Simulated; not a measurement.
**Relaxing TiFe**

The calculation used an electronic-structure code, DFT r2SCAN, scalar-relativistic, plane waves, PAW. (500 eV cutoff, 14×14×14 k-mesh, Gaussian smearing of 0.10 eV, no spin polarisation)

What was changed in TiAl: Al → Fe on all its sites, cell and atoms relaxed.

Command:

```bash
dft run input.yaml --threads 2 --pin off --max-ram 5120MiB --backend cpu --events-out ev --progress --plain --runs-dir out
```

Input:

```yaml
crystal:
  lattice:
    - [2.9440310717, 0.0, 0.0]
    - [0.0, 2.9440310717, 0.0]
    - [0.0, 0.0, 2.9332799682]
  atoms:
    - { symbol: Ti, position: [0.5, 0.5, 0.5] }
    - { symbol: Fe, position: [0.0, 0.0, 0.0] }
basis:
  ecutwfc: 500
kpoints:
  mp_grid: { grid: [14, 14, 14] }
hamiltonian:
  xc: r2scan
scf:
  occupations: { method: gaussian, width: 0.1 }
output:
  forces: true
  stress: true
  eigenvalues: true
relax:
  adjacent_minimum: "off"
  f_tol: 0.01
  max_steps: 60
  cell: { stress_tol: 0.1 }
```

F is the free energy. Steps run on the plane waves of an earlier cell, but the last one, and at times one on the way, on a freshly chosen basis, so a repeated geometry can differ a little in energy.

Steps:

| step | F − F(1) (eV) | largest force component (eV/Å) | V (Å³/atom) | P (GPa) |
| --- | --- | --- | --- | --- |
| 1 | 0.0000 | 0.000 | 12.712 | -0.47 |
| 2 | -0.0001 | 0.000 | 12.684 | -0.01 |
| 3 | -0.0004 | 0.000 | 12.685 | -0.03 |
| 4 | -0.0003 | 0.000 | 12.685 | -0.03 |

Relaxed structure:

```cif
data_structure
_symmetry_space_group_name_H-M 'P 1'
_symmetry_Int_Tables_number 1
_cell_length_a 2.9383
_cell_length_b 2.9383
_cell_length_c 2.9384
_cell_angle_alpha 90.000
_cell_angle_beta 90.000
_cell_angle_gamma 90.000
_cell_volume 25.37
loop_
_atom_site_label
_atom_site_type_symbol
_atom_site_fract_x
_atom_site_fract_y
_atom_site_fract_z
_atom_site_occupancy
Ti1 Ti 0.50000 0.50000 0.50000 1
Fe1 Fe 0.00000 0.00000 0.00000 1
```

It takes space group Pm-3m (No. 221, cubic). The conventional cell has a = 2.938 Å, b = 2.938 Å, c = 2.938 Å, α = 90.00°, β = 90.00°, γ = 90.00°. Around Ti (site symmetry m-3m) lie 8 Fe at 2.54 Å. Around Fe (site symmetry m-3m) lie 8 Ti at 2.54 Å.

The run converged. It took 64 s on 2 threads of Arm Neoverse N1, with other jobs on the host, peak memory 0.52 GiB.